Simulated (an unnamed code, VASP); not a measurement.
# Two plane-wave programs on InP

File INCAR:

```
SYSTEM = InP
ALGO = Fast ; EDIFF = 1E-6
ENCUT = 520 ; GGA = PE
ISIF = 2 ; ISMEAR = 0
LASPH = .True. ; LCHARG = .False.
LREAL = .False. ; LWAVE = .False.
NBANDS = 16 ; NELM = 100
PREC = Accurate ; SIGMA = 0.1
```

The input KPOINTS:

```
k-points
0
Gamma
  12 12 12
  0 0 0
```

Contents of POSCAR:

```
InP
1.0
    0.0000000000      2.8550000000      2.8550000000
    2.8550000000      0.0000000000      2.8550000000
    2.8550000000      2.8550000000      0.0000000000
In P
1 1
Direct
    0.0000000000      0.0000000000      0.0000000000
    0.4861155867      0.5315936953      0.5177232925
```

Input for the unnamed code:

```yaml
crystal:
  lattice:
    - [0.0, 2.855, 2.855]
    - [2.855, 0.0, 2.855]
    - [2.855, 2.855, 0.0]
  atoms:
    - { symbol: In, position: [0.0, 0.0, 0.0] }
    - { symbol: P, position: [0.4861155867, 0.5315936953, 0.5177232925] }
basis:
  ecutwfc: 420
kpoints:
  mp_grid: { grid: [12, 12, 12] }
hamiltonian:
  xc: pbe
scf:
  occupations: { method: gaussian, width: 0.1 }
output:
  forces: true
  stress: true
  eigenvalues: true
```

Change from the starting cell: one atom moved.

Alike in both runs: task single point; functional PBE; k mesh 12 × 12 × 12; occupations gaussian, width 0.1 eV; no spin polarisation.

```csv
,VASP,unnamed code
version,VASP 6.6.1,unnamed code
potentials or method,"VASP PAW PBE potentials, release 64 (In_d, P)","scalar-relativistic, plane waves, PAW"
plane-wave cutoff (eV),520,420
valence electrons in the cell,18,18
```

```csv
,VASP,unnamed code,unnamed code less VASP
gap on the k mesh at the Fermi level (eV),none,none,-
pressure (GPa),-4.9,-5.0,-0.04
largest component of the traceless stress (GPa),1.07,1.08,+0.004
rms of the force components (eV/Å),0.078,0.077,-0.0009
```

Atom by atom the forces differ by 0.001 eV/Å (rms over components). A gap of «none» marks a metal or a gap that the smearing closes.
